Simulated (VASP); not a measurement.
# Settings for FeBiO₃: Mössbauer parameters

FeBiO₃, R3c (no. 161), 10 atoms in the cell. PBE, DFT+U, Moessbauer parameters; PAW potentials Bi_d, Fe, O (PBE set). VASP 6.6.1.

Wanted: quadrupole splitting within 0.02 mm/s; hyperfine field within 0.5 T.

Hubbard U: Fe shell d, U 4.

POSCAR:
```
FeBiO3
1.0
    2.7938000000      1.6130011821      4.6223333333
   -2.7938000000      1.6130011821      4.6223333333
    0.0000000000     -3.2260023641      4.6223333333
Bi Fe O
2 2 6
Direct
    0.5000000000      0.5000000000      0.5000000000
    0.0000000000      0.0000000000      0.0000000000
    0.2788000000      0.2788000000      0.2788000000
    0.7788000000      0.7788000000      0.7788000000
    0.5577000000      0.1027000000      0.9767000000
    0.1027000000      0.9767000000      0.5577000000
    0.9767000000      0.5577000000      0.1027000000
    0.0577000000      0.4767000000      0.6027000000
    0.6027000000      0.0577000000      0.4767000000
    0.4767000000      0.6027000000      0.0577000000
```

The series start from ENCUT (eV): 600; k mesh: 7 × 7 × 7; EDIFF (eV): 1e-7; PREC: Accurate; LREAL: no; ALGO: Normal. Each series keeps the choices made before it, and each single choice may use up half of a tolerance.

## ENCUT (eV)

| ENCUT (eV) | Quadrupole splitting, largest deviation (mm/s) | Hyperfine field, largest deviation (T) | SCF iterations |
|---|---|---|---|
| 400 | 0.001 | 0.05 | 20 |
| 500 | 0.000 | 0.02 | 20 |
| 600 | 0.000 | 0.03 | 19 |
| 700 | 0.000 | 0.01 | 19 |
| 800 | 0.000 | 0.00 | 19 |
| 1000 (reference) | 0.000 | 0.00 | 19 |

Chosen: 400, the loosest value from which every tighter one stays within half of the tolerance.

## k mesh

| k mesh | Quadrupole splitting, largest deviation (mm/s) | Hyperfine field, largest deviation (T) | SCF iterations |
|---|---|---|---|
| 2 × 2 × 2 | 0.001 | 2.76 | 21 |
| 3 × 3 × 3 | 0.000 | 0.86 | 20 |
| 4 × 4 × 4 | 0.000 | 0.09 | 20 |
| 5 × 5 × 5 | 0.000 | 0.03 | 19 |
| 6 × 6 × 6 | 0.000 | 0.01 | 20 |
| 7 × 7 × 7 | 0.000 | 0.01 | 20 |
| 9 × 9 × 9 | 0.000 | 0.00 | 20 |
| 10 × 10 × 10 (reference) | 0.000 | 0.00 | 20 |

Chosen: 4 × 4 × 4.

## EDIFF (eV)

| EDIFF (eV) | Quadrupole splitting, largest deviation (mm/s) | Hyperfine field, largest deviation (T) | SCF iterations | Time (s) |
|---|---|---|---|---|
| 0.0001 | 0.001 | 5.37 | 14 | 61 |
| 1e-5 | 0.000 | 0.28 | 16 | 71 |
| 1e-6 | 0.000 | 0.06 | 18 | 78 |
| 1e-7 | 0.000 | 0.02 | 20 | 112 |
| 1e-8 (reference) | 0.000 | 0.00 | 23 | 98 |

Chosen: 1e-6.

## PREC

| PREC | Quadrupole splitting, largest deviation (mm/s) | Hyperfine field, largest deviation (T) | SCF iterations |
|---|---|---|---|
| Accurate | 0.000 | 0.00 | 18 |
| Normal | 0.000 | 0.03 | 18 |

Chosen: Accurate.

## LREAL

| LREAL | Quadrupole splitting, largest deviation (mm/s) | Hyperfine field, largest deviation (T) | SCF iterations |
|---|---|---|---|
| no | 0.000 | 0.00 | 18 |
| Auto | 0.000 | 0.01 | 18 |

Chosen: no.

## ALGO

| ALGO | Quadrupole splitting, largest deviation (mm/s) | Hyperfine field, largest deviation (T) | SCF iterations |
|---|---|---|---|
| Normal | 0.000 | 0.00 | 18 |
| Fast | 0.000 | 0.13 | 18 |
| All | 0.000 | 0.03 | 22 |

Chosen: Normal.

## All choices together

| Input | Quadrupole splitting, largest deviation (mm/s) | Hyperfine field, largest deviation (T) | Time (s) |
|---|---|---|---|
| defaults, on a 6 × 6 × 6 mesh (naive) | 0.004 | 4.20 | 61 |
| chosen settings | 0.001 | 0.07 | 78 |
| reference settings throughout | 0.000 | 0.00 | 1238 |

The tolerance is met.

Values of the reference run: Quadrupole splitting: 0.4403, 0.4403 mm/s.

## The input

INCAR:
```
SYSTEM = FeBiO3
GGA = PE
PREC = Accurate
ENCUT = 400
EDIFF = 1E-6
LREAL = .FALSE.
LASPH = .TRUE.
ALGO = Normal
NELM = 120
LWAVE = .FALSE.
LCHARG = .FALSE.
ISMEAR = 0
SIGMA = 0.02
ISPIN = 2
MAGMOM = 0 0 3 3 0 0 0 0 0 0
LORBIT = 11
LMAXMIX = 4
LEFG = .TRUE.
QUAD_EFG = -516 160 -25.58
LHYPERFINE = .TRUE.
NGYROMAG = 6.9625 1.3789 -5.7742
LDAU = .TRUE.
LDAUTYPE = 2
LDAUL = -1 2 -1
LDAUU = 0 4 0
LDAUJ = 0 0 0
KPAR = 4
```

KPOINTS:
```
Automatic mesh
0
Gamma
  4 4 4
  0 0 0
```

Commands:
```
cat potpaw_PBE.64/Bi_d/POTCAR potpaw_PBE.64/Fe/POTCAR potpaw_PBE.64/O/POTCAR > POTCAR
mpirun -np 4 vasp_std > vasp.out
```

Limits: The run is of a ferromagnetic state; the crystal's own order may differ; these potentials hold the 3s shell of Fe in the core; contact fields depend strongly on where it sits; the largest deviation of the field may sit on another element than the Mössbauer nucleus.

The chosen input took VASP 6.6.1 78 s on 4 cores (Intel Xeon 6975P-C (Granite Rapids)), a shared host.

## An input that fails: one k point for a small cell

It runs to its end, but against the unchanged starting input it is off by 0.055 mm/s in the quadrupole splitting, 38.76 T in the hyperfine field.

k mesh: 7 × 7 × 7 becomes 1 × 1 × 1.

Changes against the starting input:
```
- KPAR = 4
```
